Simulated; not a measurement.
Crystal: TiW.

```
W Ti
1.0
     1.59373   -2.25463    0.00000
     1.59373    2.25463    0.00000
     0.00000    0.00000    4.46812
W Ti
1 1
Cartesian
  1.5937 0.0000 2.2341
  0.0000 0.0000 0.0000
```

The cell comes from a database or a generator and needn't be the stable form of this composition.

Base run:

| Item | Value |
| --- | --- |
| Program | unnamed code |
| Functional | PBEsol |
| Potentials or basis | JTH PAW |
| Cutoff | 1290 eV |
| Density cutoff | 5160 eV |
| k mesh | 10 × 10 × 6 |
| Occupations | fermi-dirac, width 0.05 eV |
| Spin | no spin polarisation |

Its results: band gap on the k mesh none (metal or under the smearing width); pressure -4.8 GPa.

Task: The run is repeated on the same cell with these changes: potentials or basis from JTH PAW to built-in PAW; cutoff from 1290 eV to 420 eV; density cutoff from 5160 eV to 1680 eV. What comes out?

Result: Band gap on the k mesh none (metal or under the smearing width); pressure -5.2 GPa.

Caveats: the PAW data sets come from PBE, with cores solved anew for the run's functional, which leaves a small shift of forces and pressure (some runs).

Not every run made on this cell is shown here.

Timing: of two timed runs behind this (PBEsol band structure; inputs of 2 atoms), the shorter took 10 s of wall time and the longer 31 s, on 2 threads of AMD EPYC (Zen 3) or Intel Xeon at 2.5 GHz (Skylake/Cascade Lake). The hosts were shared with other jobs. The program was a development build.
